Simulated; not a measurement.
Input file:

```yaml
crystal:
  lattice:
    - [11.4188248726, 0.0, 0.0]
    - [0.0, 4.1289191894, 0.0]
    - [0.0, 0.0, 3.5135012692]
  atoms:
    - { symbol: V, position: [0.1484650462, 0.1128718904, -0.05] }
    - { symbol: V, position: [0.3515349538, 0.8871281096, 0.45] }
    - { symbol: V, position: [0.8515349538, 0.1128718904, -0.05] }
    - { symbol: V, position: [0.6484650462, 0.8871281096, 0.45] }
    - { symbol: O, position: [0.0, 0.0034873354, 0.95] }
    - { symbol: O, position: [0.5, 0.9965126646, 0.45] }
    - { symbol: O, position: [0.1463574129, 0.493143503, 0.95] }
    - { symbol: O, position: [0.3536425871, 0.506856497, 0.45] }
    - { symbol: O, position: [0.8536425871, 0.493143503, 0.95] }
    - { symbol: O, position: [0.6463574129, 0.506856497, 0.45] }
    - { symbol: O, position: [0.1809437597, 0.0024097263, 0.45] }
    - { symbol: O, position: [0.3190562403, 0.9975902737, 0.95] }
    - { symbol: O, position: [0.8190562403, 0.0024097263, 0.45] }
    - { symbol: O, position: [0.6809437597, 0.9975902737, 0.95] }
basis:
  ecutwfc: 420
kpoints:
  mp_grid: { grid: [4, 6, 8] }
hamiltonian:
  xc: pbe
  dispersion: d3bj
  hubbard: { sites: [{ species: V, l: d, u_eff: 3.25 }] }
scf:
  occupations: { method: gaussian, width: 0.02 }
output:
  forces: true
  stress: true
  eigenvalues: true
relax:
  adjacent_minimum: "off"
  f_tol: 0.01
  max_steps: 30
  cell: { stress_tol: 0.1, fix: [volume] }
```

Command:
```bash
dft run input.yaml --threads 4 --pin off --max-ram 10240MiB --backend cpu --events-out ev --progress --plain --runs-dir out
```

Theory: DFT PBE+U+D3(BJ), scalar-relativistic, plane waves, PAW.

From the run's log, abridged (final results; tables in files aren't shown):

```
SCF 9 converged in 6 iterations: F = -17319.305834 eV  dr2 = 1.87e-10
SCF converged after 6 iterations
Free energy (F): -17319.305834 eV
Harris-Foulkes:  -17319.305834 eV  (|F-HF|=8.73e-11)
Internal energy: -17319.305834 eV  (E = F + TS)
E sigma→0 (E₀):  -17319.305834 eV
Fermi energy:    6.527834 eV
--- Per-component energies (eV) ---
  E_band       = -1316.896580
  E_kinetic    = 3095.231612
  E_local      = -10582.189504  (includes V_loc(G=0)·N_el)
  E_nonlocal   = 270.520132
  E_hartree    = 4306.914664
  E_xc         = -1258.204236
  E_vxc        = -1600.536793  (∫ρ·V_xc dr)
  E_hubbard    = 13.897242  (on-site DFT+U / exact-exchange correction)
  E_vhub       = 7.073793  (the Hubbard potential's part of the band-sum identity)
  E_paw        = -6014.556319  (= ΣΔE_a)
  E_vpaw       = -1120.850571  (= ΣTr[D̂ρ^β])
  E_aug_tail   = 0.025193  (compensation charges beyond the density's cutoff)
  E_ewald      = -7148.518035
  E_disp       = -2.426583  (pairwise vdW)
  E_smearing   =  0.000000  (= −TS)
--- Forces (eV/Å), atoms counted from 1 ---
  atom   1  V     -0.00261579     0.00012095     0.00000000
  atom   2  V      0.00261579    -0.00012095     0.00000000
  atom   3  V      0.00261579     0.00012095     0.00000000
  atom   4  V     -0.00261579    -0.00012095     0.00000000
  atom   5  O      0.00000000    -0.00083549     0.00000000
  atom   6  O      0.00000000     0.00083549     0.00000000
  atom   7  O      0.00045920     0.00039768     0.00000000
  atom   8  O     -0.00045920    -0.00039768     0.00000000
  atom   9  O     -0.00045920     0.00039768     0.00000000
  atom  10  O      0.00045920    -0.00039768     0.00000000
  atom  11  O      0.00001475     0.00015720     0.00000000
  atom  12  O     -0.00001475    -0.00015720     0.00000000
  atom  13  O     -0.00001475     0.00015720     0.00000000
  atom  14  O      0.00001475    -0.00015720     0.00000000
--- Stress (GPa, compression-positive) ---
        6.455867       0.000000       0.000000
        0.000000       6.431196       0.000000
        0.000000       0.000000       6.448999
  P = ⅓ Tr σ = 6.4454 GPa (64.454 kbar)
--- Band table (eV; the first three rows and the last of 60) ---
  k-point 0: bands = ["-59.2447", "-59.2430", "-59.2313", "-59.2292", "-33.1987", "-33.1866", "-33.1819", "-33.1748", "-33.1673", "-33.1259", "-33.0848", "-33.0699", "-33.0672", "-33.0375", "-33.0284", "-33.0258", "-12.5152", "-12.3665", "-11.3823", "-11.2270", "-11.0559", "-10.9831", "-10.7214", "-10.6669", "-10.5865", "-10.4916", "0.7821", "0.9314", "0.9422", "0.9900", "1.0865", "1.7637", "2.2994", "2.4301", "2.4530", "2.8247", "3.0944", "3.1338", "3.1774", "3.1991", "3.3468", "3.4848", "3.5072", "3.5232", "3.5258", "3.5376", "3.6070", "3.7833", "3.9647", "4.1573", "4.1593", "4.3234", "4.3383", "4.5166", "4.6563", "4.6883", "7.4710", "7.5144", "8.5093", "8.7596", "8.7619", "8.7621", "8.960 ...
  k-point 1: bands = ["-59.2439", "-59.2421", "-59.2315", "-59.2295", "-33.1972", "-33.1858", "-33.1811", "-33.1742", "-33.1671", "-33.1264", "-33.1010", "-33.0820", "-33.0649", "-33.0360", "-33.0338", "-33.0320", "-12.4144", "-12.2624", "-11.3335", "-11.1737", "-11.0527", "-10.9727", "-10.7115", "-10.6566", "-10.6040", "-10.4983", "0.6592", "0.6927", "0.8338", "1.0410", "1.1885", "1.8171", "2.3617", "2.4701", "2.4827", "2.6705", "2.7298", "2.7845", "3.2235", "3.2593", "3.3344", "3.3993", "3.4111", "3.4163", "3.4442", "3.6501", "3.7274", "3.9405", "3.9945", "4.0564", "4.0565", "4.3755", "4.4626", "4.6082", "4.7096", "4.7758", "7.5642", "7.6737", "8.5053", "8.6905", "8.7973", "8.8852", "8.918 ...
  k-point 2: bands = ["-59.2415", "-59.2398", "-59.2320", "-59.2302", "-33.1936", "-33.1840", "-33.1790", "-33.1729", "-33.1671", "-33.1299", "-33.1297", "-33.1101", "-33.0640", "-33.0532", "-33.0440", "-33.0330", "-12.1426", "-11.9801", "-11.2371", "-11.0564", "-11.0429", "-10.9488", "-10.6898", "-10.6610", "-10.6309", "-10.5203", "0.3466", "0.3484", "0.9596", "1.1589", "1.2332", "1.9614", "1.9940", "2.0834", "2.3845", "2.5258", "2.5643", "2.5797", "3.0885", "3.1630", "3.2179", "3.2409", "3.2604", "3.3305", "3.6125", "3.6219", "3.8048", "3.8696", "3.9166", "4.0897", "4.2151", "4.4168", "4.4400", "4.5086", "4.8235", "4.9425", "7.7321", "7.9510", "8.4547", "8.5798", "8.5801", "8.6863", "8.804 ...
  k-point 59: bands = ["-59.2353", "-59.2353", "-59.2338", "-59.2338", "-33.1903", "-33.1903", "-33.1884", "-33.1884", "-33.1696", "-33.1696", "-33.1437", "-33.1437", "-33.0690", "-33.0690", "-33.0460", "-33.0460", "-11.2913", "-11.2913", "-11.1689", "-11.1689", "-10.8629", "-10.8629", "-10.4880", "-10.4880", "-10.4484", "-10.4484", "0.5073", "0.5073", "0.6282", "0.6282", "0.9772", "0.9772", "1.2374", "1.2374", "1.3689", "1.3689", "1.4232", "1.4232", "1.7677", "1.7677", "2.3915", "2.3915", "2.4417", "2.4417", "3.0564", "3.0564", "3.5710", "3.5710", "4.6146", "4.6146", "5.1213", "5.1213", "5.5019", "5.5019", "5.5632", "5.5632", "8.0654", "8.0654", "8.6574", "8.6574", "9.0586", "9.0586", "9.15 ...
Occupation matrices written to <dir>
--- Relaxed structure (7 steps of the walk, 7 accepted, 2 SCFs on fresh bases) ---
  F+E_penalty+E_count = -17319.30583412 eV   max|allowed force component| = 2.616e-3 eV/Å   (the final SCF, on the basis selected at the relaxed cell)
  cell:  # Å, volume = 165.6525 Å³
    - [11.53458713, 0.0, 0.0]
    - [0.0, 4.05820092, 0.0]
    - [0.0, 0.0, 3.53885127]
  atoms:
    - { symbol: V, position: [0.14840094, 0.11162657, -0.05] }
    - { symbol: V, position: [0.35159905, 0.88837342, 0.45] }
    - { symbol: V, position: [0.85159905, 0.11162657, -0.05] }
    - { symbol: V, position: [0.64840094, 0.88837342, 0.45] }
    - { symbol: O, position: [0.0, 0.00439849, 0.95] }
    - { symbol: O, position: [0.5, 0.99560150, 0.45] }
    - { symbol: O, position: [0.14694241, 0.50309677, 0.95] }
    - { symbol: O, position: [0.35305758, 0.49690322, 0.45] }
    - { symbol: O, position: [0.85305758, 0.50309677, 0.95] }
    - { symbol: O, position: [0.64694241, 0.49690322, 0.45] }
    - { symbol: O, position: [0.18067771, 0.00109243, 0.45] }
    - { symbol: O, position: [0.31932228, 0.99890756, 0.95] }
    - { symbol: O, position: [0.81932228, 0.00109243, 0.45] }
    - { symbol: O, position: [0.68067771, 0.99890756, 0.95] }
```

The relaxation met its thresholds.

The run took 5 min on 4 threads of Intel(R) Xeon(R) Processor @ 2.50GHz (Skylake/Cascade Lake) (shared host), peak memory 1.3 GiB.